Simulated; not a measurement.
# Random displacements in SiO2

Level of theory: DFT r2SCAN, scalar-relativistic, plane waves, PAW. The runs took a 500 eV cutoff, a Γ-centred 6×6×8 mesh and Gaussian smearing (0.05 eV). No spin polarisation. Energies are free energies at this smearing, counted from the undisturbed cell; pressure is positive in compression.

The starting cell (relaxed at this level; this rutile-type form isn't the usual structure):

```
Si O
1.0
     4.18541    0.00000    0.00000
     0.00000    4.18541    0.00000
     0.00000    0.00000    2.66874
Si O
2 4
Cartesian
  2.0927 2.0927 1.3344
  0.0000 0.0000 0.0000
  2.9042 2.9042 0.0000
  0.8115 3.3739 1.3344
  1.2812 1.2812 0.0000
  3.3739 0.8115 1.3344
```

After a displacement of all atoms with no net shift and a strain of the cell, the run gives ΔE = 155.5 meV/atom; stress (xx, yy, zz, yz, xz, xy; compression positive) (17.22, 11.94, 18.45, 1.27, 7.98, 5.41) GPa; gap on the mesh 6.59 eV.

```tsv
atom	Fx (eV/Å)	Fy	Fz
Si1	3.589	2.263	2.282
Si2	-3.902	1.322	-0.416
O3	0.954	-2.344	0.798
O4	1.146	-0.766	-0.019
O5	-2.551	-2.847	-1.498
O6	0.763	2.373	-1.147
```

Problem. Which displacements (Å, in the unstrained cell) and strain were applied?

Solution.
| atom | ux | uy | uz |
| --- | --- | --- | --- |
| Si1 | -0.02 | -0.02 | -0.07 |
| Si2 | 0.11 | -0.04 | 0.03 |
| O3 | -0.09 | 0.12 | -0.05 |
| O4 | -0.03 | -0.03 | 0.01 |
| O5 | 0.05 | 0.05 | 0.01 |
| O6 | -0.01 | -0.08 | 0.06 |
Strain (Voigt, engineering shear): (-0.0188, 0.0001, -0.0076, -0.0001, -0.0166, -0.0135).

Cost: 1 run of about 0.53 core-minutes, on Intel Xeon Platinum 8259CL (Skylake/Cascade Lake) (shared hosts).